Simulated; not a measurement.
Relaxed (101) slab cut from Ga₂O₃ (space group R-3c (No. 167)); the slab's formula is Ga2O3, its outer planes O (top) and O (bottom):

```yaml
crystal:
  lattice:
    - [5.05761, 0.00000, 0.00000]
    - [-2.52881, 4.76982, 0.00000]
    - [0.00000, 0.00000, 27.06631]
  atoms:
    - { symbol: O, position: [0.90957, 0.36876, 0.27206] }
    - { symbol: Ga, position: [0.15011, 0.24836, 0.30112] }
    - { symbol: O, position: [0.24941, 0.95547, 0.30353] }
    - { symbol: Ga, position: [0.88269, 0.61366, 0.31625] }
    - { symbol: O, position: [0.49486, 0.57112, 0.32611] }
    - { symbol: O, position: [0.89690, 0.08278, 0.35942] }
    - { symbol: Ga, position: [0.47088, 0.90295, 0.36137] }
    - { symbol: O, position: [0.03761, 0.61365, 0.38307] }
    - { symbol: Ga, position: [0.16485, 0.32091, 0.40771] }
    - { symbol: O, position: [0.44882, 0.17455, 0.41258] }
    - { symbol: O, position: [0.50976, 0.69052, 0.42936] }
    - { symbol: Ga, position: [0.78473, 0.54651, 0.44298] }
    - { symbol: O, position: [0.92620, 0.25164, 0.46486] }
    - { symbol: Ga, position: [0.48241, 0.96338, 0.47464] }
    - { symbol: O, position: [0.05960, 0.80313, 0.49036] }
    - { symbol: O, position: [0.50256, 0.32119, 0.50964] }
    - { symbol: Ga, position: [0.07975, 0.16093, 0.52536] }
    - { symbol: O, position: [0.63595, 0.87267, 0.53514] }
    - { symbol: Ga, position: [0.77743, 0.57780, 0.55702] }
    - { symbol: O, position: [0.05240, 0.43380, 0.57064] }
    - { symbol: O, position: [0.11333, 0.94976, 0.58742] }
    - { symbol: Ga, position: [0.39731, 0.80340, 0.59229] }
    - { symbol: O, position: [0.52454, 0.51067, 0.61693] }
    - { symbol: Ga, position: [0.09128, 0.22136, 0.63863] }
    - { symbol: O, position: [0.66526, 0.04154, 0.64058] }
    - { symbol: O, position: [0.06729, 0.55319, 0.67389] }
    - { symbol: Ga, position: [0.67947, 0.51066, 0.68375] }
    - { symbol: O, position: [0.31275, 0.16884, 0.69647] }
    - { symbol: Ga, position: [0.41205, 0.87595, 0.69888] }
    - { symbol: O, position: [0.65259, 0.75555, 0.72794] }
```

All numbers below come from DFT PBE, scalar-relativistic, plane waves, PAW. Plane waves to 420 eV, a k mesh through Γ of 6×6×1 on the computed 30-atom cell and Gaussian smearing (0.05 eV); no spin polarisation. A dipole correction removes the field between periodic images along c.

The potential is the smooth part; its values at the atoms depend on the PAW datasets.

Task: How does the plane-averaged electrostatic potential energy of an electron run along c, counted from the top of the valence band?

Result: z (Å), V (eV) and a bar:
```
     2.54       7.21 ##############################
     2.82       7.21 ##############################
     3.10       7.21 ##############################
     3.38       7.21 ##############################
     3.67       7.21 ##############################
     3.95       7.21 ##############################
     4.23       7.21 ##############################
     4.51       7.21 ##############################
     4.79       7.21 ##############################
     5.07       7.21 ##############################
     5.36       7.20 ##############################
     5.64       7.18 ##############################
     5.92       7.14 ##############################
     6.20       7.03 ##############################
     6.48       6.74 #############################
     6.77       5.79 ###########################
     7.05       3.75 ######################
     7.33       1.51 #################
     7.61      -0.60 ############
     7.89      -2.87 #######
     8.18      -4.66 ###
     8.46      -5.98
     8.74      -5.42 #
     9.02      -3.88 #####
     9.30      -3.08 #######
     9.59      -2.43 ########
     9.87      -2.96 #######
    10.15      -3.21 ######
    10.43      -2.80 #######
    10.71      -2.85 #######
    11.00      -3.38 ######
    11.28      -5.27 ##
    11.56      -5.68 #
    11.84      -4.07 ####
    12.12      -3.87 #####
    12.41      -4.25 ####
    12.69      -4.22 ####
    12.97      -3.61 #####
    13.25      -3.30 ######
    13.53      -3.75 #####
    13.82      -3.30 ######
    14.10      -3.61 #####
    14.38      -4.22 ####
    14.66      -4.25 ####
    14.94      -3.87 #####
    15.22      -4.07 ####
    15.51      -5.68 #
    15.79      -5.27 ##
    16.07      -3.38 ######
    16.35      -2.85 #######
    16.63      -2.80 #######
    16.92      -3.21 ######
    17.20      -2.96 #######
    17.48      -2.43 ########
    17.76      -3.08 #######
    18.04      -3.88 #####
    18.33      -5.42 #
    18.61      -5.98
    18.89      -4.66 ###
    19.17      -2.87 #######
    19.45      -0.60 ############
    19.74       1.51 #################
    20.02       3.75 ######################
    20.30       5.79 ###########################
    20.58       6.74 #############################
    20.86       7.03 ##############################
    21.15       7.14 ##############################
    21.43       7.18 ##############################
    21.71       7.20 ##############################
    21.99       7.21 ##############################
    22.27       7.21 ##############################
    22.56       7.21 ##############################
    22.84       7.21 ##############################
    23.12       7.21 ##############################
    23.40       7.21 ##############################
    23.68       7.21 ##############################
    23.96       7.21 ##############################
    24.25       7.21 ##############################
    24.53       7.21 ##############################
```

The vacuum level lies 7.21 eV above the top of the valence band.

The reference crystal is a form of Ga2O3, which isn't its usual structure.

Cost: 1 run of about 57 core-minutes, on Arm Neoverse V1 (shared hosts).